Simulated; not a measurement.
# Searching the electronic states of ScCuO2

Aim: see which self-consistent states ScCuO2 reaches from different starts at one fixed geometry, and which of them is lowest. System: ScCuO$_{2}$, the measured crystal structure (space group P6_3/mmc); the cell holds 8 atoms. Source: COD entry 4000157, which need not be the ambient phase.

Computed with an electronic-structure code (DFT PBE, PAW, plane waves, scalar-relativistic, unless a step's input says otherwise).

### Step 1. Starting point

It takes space group P6_3/mmc (No. 194, hexagonal). The conventional cell has a = 3.216 Å, b = 3.216 Å, c = 11.409 Å, α = 90.00°, β = 90.00°, γ = 120.00°. Around Cu (site symmetry -6m2) lie 2 O at 1.83 Å. Sc (site symmetry -3m) is surrounded by 6 O at 2.12 Å. Around O (site symmetry 3m) lie 1 Cu at 1.83 Å and 3 Sc at 2.12 Å.

Structure file:

```cif
data_structure
_symmetry_space_group_name_H-M 'P6_3/mmc'
_symmetry_Int_Tables_number 194
_cell_length_a 3.2163
_cell_length_b 3.2163
_cell_length_c 11.4090
_cell_angle_alpha 90.000
_cell_angle_beta 90.000
_cell_angle_gamma 120.000
_cell_volume 102.21
loop_
_atom_site_label
_atom_site_type_symbol
_atom_site_symmetry_multiplicity
_atom_site_Wyckoff_symbol
_atom_site_fract_x
_atom_site_fract_y
_atom_site_fract_z
_atom_site_occupancy
Cu1 Cu 2 c 0.33333 0.66667 0.25000 1
Sc1 Sc 2 a 0.00000 0.00000 0.00000 1
O1 O 4 f 0.33333 0.66667 0.08941 1
```

Labels such as O8 number the atoms in the order of the input file.

Planned first: parallel moments, plain SCF; opposed moments +-, plain SCF; no spin polarisation; spin on, no moments given (the program may seed its own), plain SCF. Further starts follow from what these give.

“Plain SCF” means no search for lower states. 

Site moments are integrals over atomic spheres and don't add up to the total.

### Step 2. Parallel moments, plain SCF

Input file input.yaml:

```yaml
crystal:
  lattice:
    - [3.21630108, 0.0, 0.0]
    - [-1.60815054, 2.78539844, 0.0]
    - [0.0, 0.0, 11.409]
  atoms:
    - { symbol: Cu, position: [0.33333333, 0.66666667, 0.25], spin: 1.0 }
    - { symbol: Cu, position: [0.66666667, 0.33333333, 0.75], spin: 1.0 }
    - { symbol: Sc, position: [0.0, 0.0, 0.0] }
    - { symbol: Sc, position: [0.0, 0.0, 0.5] }
    - { symbol: O, position: [0.33333333, 0.66666667, 0.08941] }
    - { symbol: O, position: [0.66666667, 0.33333333, 0.58941] }
    - { symbol: O, position: [0.33333333, 0.66666667, 0.41059] }
    - { symbol: O, position: [0.66666667, 0.33333333, 0.91059] }
magnetization:
  spin_polarized: true
hamiltonian:
  xc: pbe
  pseudopotentials: { kind: paw }
basis:
  ecutwfc: 420
kpoints:
  mp_grid: { grid: [7, 7, 2] }
scf:
  occupations: { method: fermi_dirac, width: 0.05 }
  lower_state_search: "off"
output:
  forces: true
  stress: true
```

The log of the run (excerpt; [...] marks lines left out):

```text
[...]
Pseudopotentials: kind: paw
Pseudopotential: Cu, paw, valence charge 19, recommended cutoff 420 eV (normal), Cu.paw
Pseudopotential: Sc, paw, valence charge 11, recommended cutoff 420 eV (normal), Sc.paw
Pseudopotential: O, paw, valence charge 6, recommended cutoff 420 eV (normal), O.paw
Functional definition: PBE
[...]
Crystal: 8 atoms, lattice volume = 102.210 Å³
Basis set: ecut = 420 eV, 2031 PW (Γ), exchange–correlation on 48×48×160 points (8 copies of the dense FFT grid, shifted against one another)
Bands: 52, of which v1, the nominal top of the filled ones, is band 42 counted from 1 (41 counted from 0)
Symmetry: 24 space group operations
Space group: P63/mmc (ITA 194), of the structure as read, at distance tolerance 4.7e-5 Å
Magnetic group: BNS 194.263 (UNI 1493), of the structure as read, at distance tolerance 4.7e-5 Å
k-points: 16 of 98
[...]
Starting moments: Σ|m| = 2 μB on 2 of 8 sites
[...]
SCF iter   1: F=—  HF=-19800.257972 eV  |F-HF|=—  |Δ(HF+E_count)|=         —  Δρ=7.15e-2 (↑6.10e-2 ↓7.15e-2)  dr2=1.78e0  dr2_m=3.58e0  M=0.000 μB ∫|m|=0.368 μB  β_m=0.30  ethr=2.12e-3  ⟨swp⟩=1.0  Hψ=7130  notcnv=0
[...]
spin=Collinear: Resta preconditioning applied to the charge; magnetization (m = ρ↑ − ρ↓) channel mixes plain (no charge-response kernel on spin).
[...]
spin-set hold released at iteration 8 (site moments contracting): the magnetisation degrees of freedom join the quasi-Newton model from the next iteration; the mixer history was flushed
[...]
SCF iter  17: F=-19800.757711 eV  HF=-19800.757711 eV  |F-HF|=1.46e-11  |Δ(HF+E_count)|=   1.08e-9  Δρ=2.24e-7 (↑1.23e-7 ↓2.24e-7)  dr2=1.13e-10  dr2_m=4.54e-12  M=0.000 μB ∫|m|=0.000 μB  ethr=2.22e-12  ⟨swp⟩=1.0  Hψ=4065  notcnv=0
WARN: the starting moments were not kept: the SCF closed with an absolute magnetisation of 2.8e-6 μB, where they sum to 2 μB in size (2 sites). That is at most 0.1 of that sum. Measured as dr2_m measures the in/out step, that magnetisation stands 1.4e-12 eV from none, at or under the [...]
SCF converged after 17 iterations
Magnetization: 0.0000 μB (42.0000 up, 42.0000 down)
Absolute magnetization: 0.0000 μB (∫|ρ↑−ρ↓|, with the PAW one-centre terms)
Spin contamination: 0.0000 ħ² per cell (⟨S²⟩ above its minimum at these occupations)
[...]
Free energy (F): -19800.757711 eV
[...]
E sigma→0 (E₀):  -19800.757711 eV
Fermi energy:    10.657673 eV
[...]
--- Forces (eV/Å), atoms counted from 1 ---
  atom   1  Cu     0.00000000     0.00000000     0.00000000
  atom   2  Cu     0.00000000    -0.00000000    -0.00000000
  atom   3  Sc    -0.00000000     0.00000000     0.00000000
  atom   4  Sc    -0.00000000     0.00000000     0.00000000
  atom   5  O     -0.00000000     0.00000000     0.01297543
  atom   6  O     -0.00000000    -0.00000000     0.01297543
  atom   7  O     -0.00000000     0.00000000    -0.01297543
  atom   8  O     -0.00000000    -0.00000000    -0.01297543
[...]
--- Stress (GPa, compression-positive) ---
        2.611882       0.000000      -0.000000
        0.000000       2.611882       0.000000
       -0.000000       0.000000       2.281365
  P = ⅓ Tr σ = 2.5017 GPa (25.017 kbar)
```

It took 21 s on 2 threads of an x86-64 CPU, shared host; peak memory 0.5 GiB.

End: non-magnetic, a gap of 2.42 eV on the k-mesh.

### Step 3. Opposed moments +-, plain SCF

input.yaml, as its differences from that of step 2:

```diff
@@ -7,3 +7,3 @@
     - { symbol: Cu, position: [0.33333333, 0.66666667, 0.25], spin: 1.0 }
-    - { symbol: Cu, position: [0.66666667, 0.33333333, 0.75], spin: 1.0 }
+    - { symbol: Cu, position: [0.66666667, 0.33333333, 0.75], spin: -1.0 }
     - { symbol: Sc, position: [0.0, 0.0, 0.0] }
```

The log of the run (excerpt; [...] marks lines left out):

```text
[... 13 lines as in an earlier run ...]
Symmetry: 12 space group operations
Space group: P-6m2 (ITA 187), of the structure as read, at distance tolerance 4.7e-5 Å
Magnetic group: BNS 194.267 (UNI 1497), of the structure as read, at distance tolerance 4.7e-5 Å
k-points: 16 of 98 (time reversal used)
[... 8 lines as in an earlier run ...]
Starting moments: Σ|m| = 2 μB on 2 of 8 sites
Starting magnetic order: antiferromagnet; an inversion exchanges its spin sublattices: spin-degenerate at every k-point
[... 3 lines as in an earlier run ...]
SCF iter   1: F=—  HF=-19800.258849 eV  |F-HF|=—  |Δ(HF+E_count)|=         —  Δρ=6.64e-2 (↑6.64e-2 ↓6.64e-2)  dr2=1.78e0  dr2_m=3.57e0  M=0.000 μB ∫|m|=0.326 μB  β_m=0.30  ethr=2.12e-3  ⟨swp⟩=1.0  Hψ=7024  notcnv=0
[...]
[... 1 line as in an earlier run ...]
[...]
spin-set hold released at iteration 8 (site moments contracting): the magnetisation degrees of freedom join the quasi-Newton model from the next iteration; the mixer history was flushed
[...]
SCF iter  17: F=-19800.757711 eV  HF=-19800.757711 eV  |F-HF|=1.90e-9  |Δ(HF+E_count)|=   1.10e-9  Δρ=8.59e-7 (↑8.59e-7 ↓7.12e-7)  dr2=1.53e-9  dr2_m=1.49e-11  M=0.000 μB ∫|m|=0.000 μB  ethr=2.19e-12  ⟨swp⟩=1.0  Hψ=4366  notcnv=0
WARN: the starting moments were not kept: the SCF closed with an absolute magnetisation of 5.9e-6 μB, where they sum to 2 μB in size (2 sites). That is at most 0.1 of that sum. Measured as dr2_m measures the in/out step, that magnetisation stands 7.2e-12 eV from none, at or under the [...]
SCF converged after 17 iterations
Magnetization: 0.0000 μB (42.0000 up, 42.0000 down)
Absolute magnetization: 0.0000 μB (∫|ρ↑−ρ↓|, with the PAW one-centre terms)
Spin contamination: 0.0000 ħ² per cell (⟨S²⟩ above its minimum at these occupations)
[...]
Free energy (F): -19800.757711 eV
[...]
E sigma→0 (E₀):  -19800.757711 eV
Fermi energy:    10.657676 eV
[... 30 lines left out: energy terms, forces, stress ...]
```

It took 30 s on 2 threads of an x86-64 CPU, shared host; peak memory 0.47 GiB.

The run ends in the same state as step 2 (non-magnetic); it took 17 iterations.

### Step 4. No spin polarisation

input.yaml, as its differences from that of step 3:

```diff
@@ -6,4 +6,4 @@
   atoms:
-    - { symbol: Cu, position: [0.33333333, 0.66666667, 0.25], spin: 1.0 }
-    - { symbol: Cu, position: [0.66666667, 0.33333333, 0.75], spin: -1.0 }
+    - { symbol: Cu, position: [0.33333333, 0.66666667, 0.25] }
+    - { symbol: Cu, position: [0.66666667, 0.33333333, 0.75] }
     - { symbol: Sc, position: [0.0, 0.0, 0.0] }
@@ -14,4 +14,2 @@
     - { symbol: O, position: [0.66666667, 0.33333333, 0.91059] }
-magnetization:
-  spin_polarized: true
 hamiltonian:
```

The log of the run (excerpt; [...] marks lines left out):

```text
[... 12 lines as in an earlier run ...]
Bands: 50, of which v1, the nominal top of the filled ones, is band 42 counted from 1 (41 counted from 0)
[... 10 lines as in an earlier run ...]
[...]
[... 2 lines as in an earlier run ...]
SCF iter   1: F=—  HF=-19800.756824 eV  |F-HF|=—  |Δ(HF+E_count)|=         —  Δρ=1.02e-3  dr2=4.54e-4  ethr=1.77e-3  ⟨swp⟩=5.6  Hψ=2619  notcnv=0
[...]
SCF iter   7: F=-19800.757711 eV  HF=-19800.757711 eV  |F-HF|=1.05e-8  |Δ(HF+E_count)|=   3.40e-8  Δρ=8.04e-6  dr2=5.11e-8  ethr=1.19e-10  ⟨swp⟩=4.0  Hψ=2452  notcnv=0
[...]
SCF converged after 7 iterations
Free energy (F): -19800.757711 eV
[...]
E sigma→0 (E₀):  -19800.757711 eV
Fermi energy:    10.657712 eV
[... 30 lines left out: energy terms, forces, stress ...]
```

Wall time 5.8 s (2 threads of an x86-64 CPU, shared host); peak memory 0.45 GiB.

This is the state of step 2 again (non-magnetic), after 7 iterations.

### Step 5. Spin on, no moments given (the program may seed its own), plain SCF

input.yaml, as its differences from that of step 4:

```diff
@@ -27 +27,3 @@
   stress: true
+magnetization:
+  spin_polarized: true
```

The log of the run (excerpt; [...] marks lines left out):

```text
band count auto-derived: 52 (N_el = 84.0; filled up to band 42; 51 by the electrons, moments and atoms)
[... 27 lines as in an earlier run ...]
SCF iter   1: F=—  HF=-19800.688861 eV  |F-HF|=—  |Δ(HF+E_count)|=         —  Δρ=2.45e-2 (↑2.45e-2 ↓2.45e-2)  dr2=1.79e0  dr2_m=0.00e0  M=0.000 μB ∫|m|=0.000 μB  β_m=0.30  ethr=2.12e-3  ⟨swp⟩=1.0  Hψ=3492  notcnv=0
[...]
[... 1 line as in an earlier run ...]
[...]
SCF iter  15: F=-19800.757711 eV  HF=-19800.757711 eV  |F-HF|=4.60e-8  |Δ(HF+E_count)|=   1.26e-8  Δρ=3.59e-6 (↑3.59e-6 ↓3.59e-6)  dr2=4.03e-8  dr2_m=0.00e0  M=0.000 μB ∫|m|=0.000 μB  ethr=9.95e-12  ⟨swp⟩=1.2  Hψ=2381  notcnv=0
[...]
SCF converged after 15 iterations
an eigenvalue changed by more than its tolerance at an iteration that met the thresholds in force, so the SCF went on 2 times, its first undamped step at iteration 14: the last check found none over its tolerance
Magnetization: 0.0000 μB (42.0000 up, 42.0000 down)
Absolute magnetization: 0.0000 μB (∫|ρ↑−ρ↓|)
Spin contamination: 0.0000 ħ² per cell (⟨S²⟩ above its minimum at these occupations)
Per-site moments (μB) at R_I (Å): [(0.0, 0.755770665375), (0.0, 0.7557706653749999), (0.0, 0.8739509377842358), (0.0, 0.8739509377842358), (0.0, 0.755770665375), (0.0, 0.7557706653750003), (0.0, 0.755770665375), (0.0, 0.7557706653749999)]
Free energy (F): -19800.757711 eV
[...]
E sigma→0 (E₀):  -19800.757711 eV
Fermi energy:    10.657735 eV
[... 30 lines left out: energy terms, forces, stress ...]
```

Wall time 14 s (2 threads of an x86-64 CPU, shared host); peak memory 0.5 GiB.

The run ends in the same state as step 2 (non-magnetic); it took 15 iterations.

### Step 6. Parallel moments scaled by 1.5, plain SCF

input.yaml, as its differences from that of step 5:

```diff
@@ -6,4 +6,4 @@
   atoms:
-    - { symbol: Cu, position: [0.33333333, 0.66666667, 0.25] }
-    - { symbol: Cu, position: [0.66666667, 0.33333333, 0.75] }
+    - { symbol: Cu, position: [0.33333333, 0.66666667, 0.25], spin: 1.5 }
+    - { symbol: Cu, position: [0.66666667, 0.33333333, 0.75], spin: 1.5 }
     - { symbol: Sc, position: [0.0, 0.0, 0.0] }
@@ -14,2 +14,4 @@
     - { symbol: O, position: [0.66666667, 0.33333333, 0.91059] }
+magnetization:
+  spin_polarized: true
 hamiltonian:
@@ -27,3 +29 @@
   stress: true
-magnetization:
-  spin_polarized: true
```

The log of the run (excerpt; [...] marks lines left out):

```text
[... 12 lines as in an earlier run ...]
Bands: 53, of which v1, the nominal top of the filled ones, is band 42 counted from 1 (41 counted from 0)
[... 12 lines as in an earlier run ...]
Starting moments: Σ|m| = 3 μB on 2 of 8 sites
[... 2 lines as in an earlier run ...]
[...]
SCF iter   1: F=—  HF=-19799.718944 eV  |F-HF|=—  |Δ(HF+E_count)|=         —  Δρ=1.01e-1 (↑9.09e-2 ↓1.01e-1)  dr2=1.78e0  dr2_m=8.05e0  M=0.000 μB ∫|m|=0.556 μB  β_m=0.30  ethr=2.11e-3  ⟨swp⟩=1.0  Hψ=7292  notcnv=0
[...]
[... 1 line as in an earlier run ...]
[...]
spin-set hold released at iteration 7 (site moments contracting): the magnetisation degrees of freedom join the quasi-Newton model from the next iteration; the mixer history was flushed
[...]
SCF iter  17: F=-19800.757711 eV  HF=-19800.757711 eV  |F-HF|=7.28e-12  |Δ(HF+E_count)|=  5.60e-10  Δρ=1.44e-7 (↑1.40e-7 ↓1.44e-7)  dr2=9.00e-11  dr2_m=4.67e-13  M=0.000 μB ∫|m|=0.000 μB  ethr=1.83e-12  ⟨swp⟩=1.0  Hψ=3868  notcnv=0
WARN: the starting moments were not kept: the SCF closed with an absolute magnetisation of 7.5e-7 μB, where they sum to 3 μB in size (2 sites). That is at most 0.1 of that sum. Measured as dr2_m measures the in/out step, that magnetisation stands 1.0e-13 eV from none, at or under the [...]
SCF converged after 17 iterations
Magnetization: 0.0000 μB (42.0000 up, 42.0000 down)
Absolute magnetization: 0.0000 μB (∫|ρ↑−ρ↓|, with the PAW one-centre terms)
Spin contamination: 0.0000 ħ² per cell (⟨S²⟩ above its minimum at these occupations)
[...]
Free energy (F): -19800.757711 eV
[...]
E sigma→0 (E₀):  -19800.757711 eV
Fermi energy:    10.657672 eV
[... 30 lines left out: energy terms, forces, stress ...]
```

Wall time 18 s (2 threads of an x86-64 CPU, shared host); peak memory 0.51 GiB.

Nothing new: the 17 iterations lead to the state found in step 2 (non-magnetic).

### Step 7. All ends together

| step | iterations | state | moments of Cu1 Cu2 (μB) | total (μB) | gap (eV) | pressure (GPa) | above lowest (meV/atom) |
| --- | --- | --- | --- | --- | --- | --- | --- |
| 2 | 17 | 1 | 0.00 0.00 | 0.00 | 2.42 | 2.5 | 0.0 |
| 3 | 17 | 1 | 0.00 0.00 | 0.00 | 2.42 | 2.5 | 0.0 |
| 4 | 7 | 1 | 0.00 0.00 | 0.00 | 2.42 | 2.5 | 0.0 |
| 5 | 15 | 1 | 0.00 0.00 | 0.00 | 2.42 | 2.5 | 0.0 |
| 6 | 17 | 1 | 0.00 0.00 | 0.00 | 2.42 | 2.5 | 0.0 |

States are numbered from the lowest. Starts by step: 2 parallel moments, plain SCF; 3 opposed moments +-, plain SCF; 4 no spin polarisation; 5 spin on, no moments given (the program may seed its own), plain SCF; 6 parallel moments scaled by 1.5, plain SCF.

The 5 runs of this session took 90 s in all, from 5.8 s to 30 s each.

Decimal logarithm of the largest residual (eV) by iteration, counted through all cycles of a run:

| iteration | step 2 | step 3 | step 4 | step 5 | step 6 |
| --- | --- | --- | --- | --- | --- |
| 1 | 0.6 | 0.6 | -3.3 | 0.3 | 0.9 |
| 2 | 0.3 | 0.3 | -4.2 | 0.8 | 0.6 |
| 3 | 0.0 | 0.0 | -4.0 | 0.0 | 0.4 |
| 4 | -0.3 | -0.3 | -5.0 | -0.3 | 0.1 |
| 5 | -0.5 | -0.5 | -5.6 | -0.2 | -0.2 |
| 7 | -1.1 | -1.0 | -7.3 | -2.2 | -0.7 |
| 8 | -1.3 | -1.3 | - | -2.0 | -1.0 |
| 10 | -3.1 | -3.0 | - | -3.5 | -3.5 |
| 11 | -4.0 | -4.0 | - | -5.0 | -4.4 |
| 13 | -6.1 | -5.9 | - | -7.0 | -6.4 |
| 14 | -6.2 | -6.3 | - | -8.1 | -6.8 |
| 16 | -8.7 | -8.7 | - | - | -8.8 |
| 17 | -9.9 | -8.8 | - | - | -10.0 |

### Step 8. Outcome

```
         quantity                    value
  distinct states  1 from 5 converged runs
     lowest state             non-magnetic
     total moment         0.00 μB per cell
gap on the k-mesh                  2.42 eV
         pressure                  2.5 GPa
    largest force               0.013 eV/Å
```

5 runs converged, all to one state. Spin polarisation gains nothing here: every starting moment dies out. These are lowest states among those tried, not proven ground states.
